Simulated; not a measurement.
# WO3, one structure, two calculations

Cell: a COD entry, ions relaxed with PBE at fixed cell.

Space group P4/ncc:1 (No. 130); a = 5.2885, c = 7.8626 Å.

```
site  Wyckoff  site symmetry       x       y       z
   W       4c            4..  0.5000  0.0000  0.2818
  O5       8f            ..2  0.2117  0.7883  0.2500
 O13       4c            4..  0.5000  0.0000  0.0056
```

One atom of each set is listed.

First run. Computed with an electronic-structure code: DFT, PBE, plane waves and PAW, scalar-relativistic, 420 eV cutoff, Γ-centred 5×5×3 k-points, Fermi–Dirac smearing 0.02 eV.

```csv
site,V_zz (10²¹ V/m²),η
W,15.06,0.00
O5,4.62,0.43
O13,1.78,0.00
```

Second run. The same atoms and settings, except that spin–orbit coupling is included (fully relativistic PAW files).

Task: Given the first result, estimate the second.

Result: 

```json
{"site": "W", "V_zz": "14.71", "η": "0.00", "change of V_zz": "-0.35"}
{"site": "O5", "V_zz": "4.70", "η": "0.42", "change of V_zz": "+0.08"}
{"site": "O13", "V_zz": "1.84", "η": "0.00", "change of V_zz": "+0.06"}
```

The largest change of V_zz is on W, from 15.06 to 14.71. In per cent, |V_zz| changes by -2 on W, +2 to +4 on O (all sites that start above 0.5).

Timing: of two timed runs behind this (inputs of 16 atoms), the shorter took 32 s of wall time and the longer 42 s, on 4 threads of Intel Xeon Platinum 8259CL (Skylake/Cascade Lake). Launch command: `dft run input.yaml --threads 4 --pin off --max-ram 8192MiB --backend cpu --events-out ev --progress --plain --runs-dir out`. The hosts were shared with other jobs. The program was a development build.
